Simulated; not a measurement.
# Vacancy hop by nudged elastic band: ScS

Run with:

```bash
dft run input.yaml --threads 4 --pin off --max-ram 8192MiB --backend cpu --events-out ev --progress --plain --runs-dir out
```

input.yaml:

```yaml
crystal:
  lattice:
    - [0.0, 5.195044, 5.195044]
    - [5.195044, 0.0, 5.195044]
    - [5.195044, 5.195044, 0.0]
  atoms:
    - { symbol: Sc, position: [0.25840373, 0.24673672, 0.24205706] }
    - { symbol: S, position: [-0.00423403, 0.01140456, -0.00027469] }
    - { symbol: Sc, position: [0.26268006, 0.24978156, 0.74415315] }
    - { symbol: S, position: [0.00327003, -0.003325, 0.50257466] }
    - { symbol: Sc, position: [0.25105734, 0.75466782, 0.25032052] }
    - { symbol: S, position: [-0.00659021, 0.50532303, -0.00058039] }
    - { symbol: Sc, position: [0.2533951, 0.75010766, 0.7459982] }
    - { symbol: S, position: [0.00180754, 0.50118567, 0.49383017] }
    - { symbol: Sc, position: [0.75044896, 0.25003456, 0.25091677] }
    - { symbol: S, position: [0.49840386, -0.00168853, 0.00469047] }
    - { symbol: S, position: [0.50450228, 0.00272307, 0.49758486] }
    - { symbol: Sc, position: [0.74742426, 0.75150441, 0.24664453] }
    - { symbol: S, position: [0.50061845, 0.49809832, 0.00031103] }
    - { symbol: Sc, position: [0.74932815, 0.75231685, 0.7511694] }
    - { symbol: S, position: [0.50249604, 0.49374514, 0.49620419] }
kpoints:
  mp_grid: { grid: [3, 3, 3] }
magnetization:
  spin_polarized: false
scf:
  occupations: { method: cold, width: 0.15 }
hamiltonian:
  pseudopotentials: { kind: paw }
  xc: pbe
basis:
  ecutwfc: 420
neb:
  images: 3
  relax_end_points: true
  climbing: true
  f_tol: 0.1
  max_iterations: 40
  order_check: false
  final_atoms:
    - { symbol: Sc, position: [0.25840373, 0.24673672, 0.24205706] }
    - { symbol: S, position: [-0.00423403, 0.01140456, -0.00027469] }
    - { symbol: Sc, position: [0.26268006, 0.24978156, 0.74415315] }
    - { symbol: S, position: [0.00327003, -0.003325, 0.50257466] }
    - { symbol: Sc, position: [0.25105734, 0.75466782, 0.25032052] }
    - { symbol: S, position: [-0.00659021, 0.50532303, -0.00058039] }
    - { symbol: Sc, position: [0.2533951, 0.75010766, 0.7459982] }
    - { symbol: S, position: [0.00180754, 0.50118567, 0.49383017] }
    - { symbol: Sc, position: [0.7545004, 0.25065021, 0.7458537] }
    - { symbol: S, position: [0.49840386, -0.00168853, 0.00469047] }
    - { symbol: S, position: [0.50450228, 0.00272307, 0.49758486] }
    - { symbol: Sc, position: [0.74742426, 0.75150441, 0.24664453] }
    - { symbol: S, position: [0.50061845, 0.49809832, 0.00031103] }
    - { symbol: Sc, position: [0.74932815, 0.75231685, 0.7511694] }
    - { symbol: S, position: [0.50249604, 0.49374514, 0.49620419] }
```

Origin of the cell: a database entry, scaled a little.

The cell is 2×2×2 cells of ScS with one Sc taken out; atom 9 (Sc) hops into the empty site, 3.65 Å away before the end points are relaxed. All atoms were shaken by about 0.02 Å first.

Output (shortened):

```
Warning: neb: disabling space-group detection — the band's intermediate images generally break the endpoint symmetry, so no spatial operation reduces the k-mesh or symmetrises the density, ex […]
Pseudopotentials: kind: paw
Pseudopotential: Sc, paw, valence charge 11, recommended cutoff 420 eV (normal), Sc.paw
Pseudopotential: S, paw, valence charge 6, recommended cutoff 420 eV (normal), S.paw
Functional definition: PBE
  exchange = pbe_x(kappa = kappa, mu = beta*pi^2/3)
  correlation = pbe_c(beta = beta)
parallel-image band execution: 3 concurrent image workers
NEB image 0
Crystal: 15 atoms, lattice volume = 280.413 Å³
Basis set: ecut = 420 eV, 5577 PW (Γ), exchange–correlation on 100×100×100 points (8 copies of the dense FFT grid, shifted against one another)
Bands: 78, of which v1, the nominal top of the filled ones, is band 63 counted from 1 (62 counted from 0)
[… 6 lines left out …]
Initial density: superposition of atomic densities (neutral atoms: chi_scale 0, normalization atom), corrected by the library's trained network
Functional: x = pbe(κ = 0.804, μ = 0.219515), c = pbe(β = 0.066725)
SCF iter   1: F=—  HF=-22196.307856 eV  Δρ=1.76e-3  dr2=9.91e-3
SCF iter   2: F=—  HF=-22196.301330 eV  S|Δr|=    0.00e0  Δρ=5.55e-4  dr2=6.79e-4
SCF iter   3: F=—  HF=-22196.301285 eV  S|Δr|=    0.00e0  Δρ=1.66e-4  dr2=1.50e-4
SCF iter   4: F=—  HF=-22196.301270 eV  S|Δr|=    0.00e0  Δρ=9.22e-5  dr2=3.48e-5
SCF iter   5: F=—  HF=-22196.301048 eV  S|Δr|=    0.00e0  Δρ=2.69e-5  dr2=4.44e-6
SCF iter   6: F=—  HF=-22196.301047 eV  S|Δr|=    0.00e0  Δρ=9.05e-6  dr2=4.68e-7
SCF iter   7: F=-22196.301047 eV  HF=-22196.301047 eV  S|Δr|=    0.00e0  Δρ=2.84e-6  dr2=3.67e-8
NEB iter   1: max|band force component| = 1.134e1 eV/Å  barrier→ = 9.4262 eV  barrier← = 9.4261 eV  Δτ_max = 0.2000 Å  (45 SCF iters)
NEB iter   2: max|band force component| = 5.240e0 eV/Å  barrier→ = 4.7102 eV  barrier← = 4.7101 eV  Δτ_max = 0.1704 Å  (28 SCF iters)
NEB iter   3: max|band force component| = 1.552e0 eV/Å  barrier→ = 3.1293 eV  barrier← = 3.1292 eV  Δτ_max = 0.0685 Å  (23 SCF iters)
NEB iter   4: max|band force component| = 3.137e-1 eV/Å  barrier→ = 2.9424 eV  barrier← = 2.9424 eV  CI = image 2  Δτ_max = 0.0195 Å  (21 SCF iters)
NEB iter   5: max|band force component| = 2.517e-2 eV/Å  barrier→ = 2.9326 eV  barrier← = 2.9326 eV  CI = image 2  Δτ_max = 0.0000 Å  (18 SCF iters)
--- NEB band (5 images, 5 band iterations, 135 SCF iterations, 30 more in tests of the images' electronic states and relaxations of end points) ---
  forward barrier  = 2.932648 eV
  backward barrier = 2.932601 eV
  lagrangian_above_aufbau_ev (what the smearing adds, to first order; not taken off the barriers): saddle image -0.002875 eV, end points -0.025599 and -0.025520 eV
  climbing image's point = of an order that was not read
  energies are F+E_penalty+E_count in eV, relative to image 0
  image     s (Å)  Δ vs image 0  max|band force component| (eV/Å)
      0    0.0000      0.000000                                 —
      1    1.0112      1.378275                          1.806e-2
  *   2    2.0224      2.932648                          2.517e-2
      3    3.0338      1.377776                          1.809e-2
      4    4.0450      0.000048                                 —
```

The converged band:

```json
{"image": "0", "path over all atoms (Å)": "0.00", "ΔF (eV)": "0.000", "Sc x": "2.59", "y": "5.19", "z (Å)": "5.21"}
{"image": "1", "path over all atoms (Å)": "1.01", "ΔF (eV)": "1.378", "Sc x": "3.20", "y": "5.80", "z (Å)": "5.20"}
{"image": "2", "path over all atoms (Å)": "2.02", "ΔF (eV)": "2.933", "Sc x": "3.89", "y": "6.49", "z (Å)": "5.20"}
{"image": "3", "path over all atoms (Å)": "3.03", "ΔF (eV)": "1.378", "Sc x": "4.59", "y": "7.19", "z (Å)": "5.21"}
{"image": "4", "path over all atoms (Å)": "4.05", "ΔF (eV)": "0.000", "Sc x": "5.19", "y": "7.79", "z (Å)": "5.21"}
```

Relaxed start, forces in eV/Å:

```xyz
15
Lattice="0.000 5.195 5.195 5.195 0.000 5.195 5.195 5.195 0.000" Properties=species:S:1:pos:R:3:forces:R:3 pbc="T T T" image=0
Sc    2.592    2.599    2.610    0.005   -0.005    0.002
S    -0.004   -0.008    0.012   -0.002   -0.001    0.001
Sc    5.191    5.195    2.610    0.001   -0.002   -0.001
S     2.601    2.597    0.013    0.001    0.000    0.000
Sc    5.191    2.596    5.207   -0.002    0.005    0.003
S     2.594    0.000    2.610   -0.001   -0.005    0.000
Sc    7.788    5.194    5.209    0.004    0.000   -0.004
S     5.191    2.597    2.602   -0.001   -0.002    0.002
Sc    2.594    5.193    5.207   -0.002    0.006    0.001
S    -0.004    2.598    2.618   -0.001   -0.003   -0.002
S     2.594    5.195    2.610   -0.001   -0.005    0.003
Sc    5.193    5.195    7.805   -0.007    0.002   -0.001
S     2.585    2.597    5.208    0.005   -0.001    0.000
Sc    7.788    7.790    7.806    0.000    0.013   -0.003
S     5.191    5.203    5.207    0.000   -0.004    0.001
```

Highest image (2), forces in eV/Å:

```xyz
15
Lattice="0.000 5.195 5.195 5.195 0.000 5.195 5.195 5.195 0.000" Properties=species:S:1:pos:R:3:forces:R:3 pbc="T T T" image=2
Sc    2.518    2.672    2.670    0.005   -0.005   -0.011
S     0.065   -0.071    0.013   -0.003    0.003    0.000
Sc    5.266    5.119    2.552    0.003   -0.003    0.003
S     2.278    2.911    0.015   -0.004    0.004    0.011
Sc    5.020    2.425    5.209   -0.010   -0.007   -0.002
S     2.673    0.081    2.444    0.020    0.015    0.014
Sc    7.959    5.364    5.209    0.009    0.012   -0.002
S     5.109    2.517    2.444   -0.017   -0.021    0.015
Sc    3.892    6.492    5.196   -0.007    0.008   -0.021
S    -0.087    2.516    2.780   -0.021   -0.025   -0.009
S     2.674    5.277    2.780    0.024    0.020   -0.007
Sc    5.264    5.121    7.865   -0.003    0.002   -0.009
S     2.523    2.666    5.209    0.001    0.000    0.000
Sc    7.711    7.868    7.747    0.000    0.000    0.005
S     5.506    4.878    5.210    0.003   -0.002    0.011
```

Relaxed end, forces in eV/Å:

```xyz
15
Lattice="0.000 5.195 5.195 5.195 0.000 5.195 5.195 5.195 0.000" Properties=species:S:1:pos:R:3:forces:R:3 pbc="T T T" image=4
Sc    2.592    2.597    2.613    0.000   -0.004   -0.008
S     0.001   -0.001    0.014    0.009    0.001    0.002
Sc    5.188    5.196    2.613    0.005   -0.008   -0.006
S     2.592    2.589    0.014   -0.001    0.000    0.003
Sc    5.189    2.598    5.211    0.004   -0.007   -0.010
S     2.591   -0.001    2.604   -0.001    0.002   -0.002
Sc    7.788    5.194    5.209   -0.007   -0.003   -0.004
S     5.191    2.597    2.611   -0.003    0.004    0.001
Sc    5.190    7.791    5.205   -0.004    0.004    0.014
S    -0.005    2.597    2.611    0.000   -0.001    0.002
S     2.591    5.195    2.619    0.004   -0.003    0.005
Sc    5.188    5.193    7.806    0.002    0.005    0.002
S     2.592    2.603    5.209    0.000    0.007    0.001
Sc    7.790    7.792    7.807   -0.008    0.002    0.000
S     5.181    5.194    5.209    0.000    0.001   -0.001
```

Barrier of this path: 2.93 eV forwards, 2.93 eV backwards, after 5 band iterations.

Caveats: no moments, though an odd count or open d shells may carry them; the k mesh is coarse if the cell is a metal; a small cell with a neutral vacancy and no spin, whose shape can make like sites unlike; the cell is held at a rescaled volume, and strain moves barriers; the hop was drawn among near neighbours and need not be the easiest path; few images and a loose tolerance, and neither the top nor the ends were tested for their order.

The run took 64 s on 4 threads of AMD EPYC 9R45 (Zen 5) (shared host), peak memory 1.7 GiB, from the program's own first density.
